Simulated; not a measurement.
# Levels at Γ against strain in Ca2AsI

```
CELL_PARAMETERS angstrom
2.19850 1.26930 7.43000
-2.19850 1.26930 7.43000
0.00000 -2.53861 7.43000
ATOMIC_POSITIONS crystal
Ca 0.23130 0.23130 0.23130
Ca 0.76870 0.76870 0.76870
As 0.50000 0.50000 0.50000
I 0.00000 0.00000 0.00000
```

Atom numbers follow the list: Ca1, Ca2, As3, I4.

The cell is COD entry 1538039, as deposited and not checked against the literature; nothing was relaxed.

No spin–orbit coupling, which matters for the heavy atoms here.

Theory: DFT, PBEsol, all-electron LAPW, scalar-relativistic.

The runs use a Γ-centred 7×7×7 k mesh, Fermi–Dirac smearing of 0.03 eV, basis error target 1 meV/atom, no spin polarisation.

The strain is applied along the Cartesian axes of the cell as listed (the other components stay zero). Fractional coordinates are held (clamped ions).

Only quantities that a quadratic follows smoothly over the whole series are listed; rougher ones are left out.

```
    εzz  direct gap at Γ (eV)
-0.0200                 2.166
-0.0100                 2.110
 0.0000                 2.050
 0.0200                 1.920
```

Fit the series and give the slopes at zero strain.

Least-squares fits y = p0 + p1 x + p2 x² to the rows give direct gap at Γ (eV): p1 = -6.15, p2 = -18.

One run, at εzz = 0.0100, is withheld. Predict its row.

The fits give 1.987; the run gave 1.987.

Run times: 5 timed runs behind this (inputs of 4 atoms) took 37 to 74 s of wall time each (median 38 s), on one thread of Arm Neoverse V1 or Arm Neoverse V2. Launch command: `dft run input.yaml --threads 1 --pin off --max-ram 4096MiB --backend cpu --events-out ev --progress --plain --runs-dir out`. The hosts were shared, so the times are rough. The program was a development build.
